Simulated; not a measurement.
BW under changes of volume

One of the cells (10.376 Å³/atom); the others are scaled copies at fixed shape and fractional positions:

```
W B
1.0
     1.58091   -4.24112    0.00000
     1.58091    4.24112    0.00000
     0.00000    0.00000    3.09513
W B
2 2
Direct
  0.14461 0.85539 0.25000
  0.85539 0.14461 0.75000
  0.43898 0.56102 0.25000
  0.56102 0.43898 0.75000
```

The cell comes from a database or a generator and needn't be the stable form of this composition.

```yaml
Program: an electronic-structure code
Functional: PBE
Potentials_or_basis: built-in PAW
Cutoff: "420 eV (not typed: the program's choice for these potentials)"
k_mesh: 9 × 9 × 9
Occupations: fermi-dirac, width 0.05 eV
Spin: no spin polarisation
```

| volume (Å³/atom) | energy over the lowest point (meV/atom) | pressure (GPa) | largest force (eV/Å) |
| --- | --- | --- | --- |
| 9.754 | 61.75 | 29.1 | 0.216 |
| 9.961 | ? | ? | ? |
| 10.169 | 10.22 | 11.4 | 0.084 |
| 10.376 | 0.46 | 3.9 | 0.025 |
| 10.584 | 0.00 | -3.0 | 0.031 |
| 10.791 | 7.94 | -9.1 | 0.084 |
| 10.999 | 23.45 | -14.7 | 0.133 |

Q: What does the run at 9.961 Å³/atom give?

A: Energy over the lowest point 30.27 meV/atom; pressure 19.8 GPa; largest force 0.148 eV/Å.

Worked out: A Birch-Murnaghan fit of order 3 (a polynomial in V^(-2/3)) to the other rows has its minimum at 10.49 Å³/atom with B0 = V·E''(V) = 343 GPa and B' = 4.2 at fixed shape and positions, which overstates the stiffness. It gives 30.32 meV/atom at 9.961 Å³/atom, against the run's 30.27, and -dE/dV = 19.8 GPa, against 19.8.

Energies are extrapolated to zero smearing.

Run times: 7 timed runs behind this (PBE single point; inputs of 4 atoms) took 2.9 to 4 s of wall time each (median 3.1 s), on 2 threads of Arm Neoverse V1. Launch command: `dft run input.yaml --threads 2 --pin off --max-ram 5120MiB --backend cpu --events-out ev --progress --plain --runs-dir out`. The hosts were shared, and the program was a development build.
